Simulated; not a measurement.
GdIn: a sweep of one setting

```yaml
crystal:
  lattice:
    - [3.83000, 0.00000, 0.00000]
    - [0.00000, 3.83000, 0.00000]
    - [0.00000, 0.00000, 3.64000]
  atoms:
    - { symbol: Gd, position: [0.00000, 0.00000, 0.00000] }
    - { symbol: In, position: [0.50000, 0.50000, 0.50000] }
```

Atoms are numbered in the order listed.

The cell is COD entry 1522343, as deposited and not checked against the literature; nothing was relaxed.

Where the f shell is localised, expect the real compound to differ from this run without U.

The magnetic state is the one reached from the start moments; no search over orders was made, so it needn't be the ground state.

No spin–orbit coupling, which matters for the heavy atoms here.

Method: DFT, PBE, all-electron LAPW, scalar-relativistic.

The runs use a Γ-centred 11×11×11 k mesh, Fermi–Dirac smearing of 0.05 eV, basis error target 0.25 meV/atom, spin-polarised from start moments Gd1 7 μB. One setting is then changed at a time.

```
                   filling  energy at zero smearing less the base's (meV/atom)  P (GPa)  moment (μB)  cutoff chosen (eV)
Fermi–Dirac 0.05 eV (base)                                                 0.0     2.08        7.189                 217
               tetrahedron                                                 0.2        –        7.136                 217
           Gaussian 0.2 eV                                                 0.2     2.13        7.193                 217
          Gaussian 0.05 eV                                                -0.1     2.04        7.185                 217
       Fermi–Dirac 0.01 eV                                                 0.0     2.04        7.185                 217
       Fermi–Dirac 0.15 eV                                                 4.8     2.52        7.175                 217
```

Cost: 6 timed runs behind this (inputs of 2 atoms) took 75 s to 2 min of wall time each (median 85 s), on one thread (processor not recorded). The program was a development build.
